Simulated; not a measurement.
The system is Fe2Si.

```xyz
3
Lattice="-1.3475 1.3475 4.4526 1.3475 -1.3475 4.4526 1.3475 1.3475 -4.4526" Properties=species:S:1:pos:R:3 pbc="T T T"
Fe    0.0000    0.0000    5.8807
Fe    0.0000    0.0000    3.0245
Si    0.0000    0.0000    0.0000
```

The cell comes from a database or a generator and needn't be the stable form of this composition.

Program: an electronic-structure code. Alike in all runs: task band structure; potentials or basis all-electron LAPW, scalar-relativistic; spin collinear, ferromagnetic start; cell as given; k mesh 14 × 14 × 14; smearing fermi-dirac 0.05 eV; basis error allowed 0.002 eV/atom.

Q: Order these runs on this cell by their pressure, lowest first.
A. level PBEsol; cutoff (eV) 283
B. level r2SCAN; cutoff (eV) 284
C. level LDA; cutoff (eV) 284

A: C (-15.5 GPa), A (-8.5 GPa), B (2.6 GPa).

Cost: 3 timed runs behind this (inputs of 3 atoms) needed 40 to 59 s of wall time each, on 4 threads of Arm Neoverse V2. The hosts were shared, and the program was a development build.
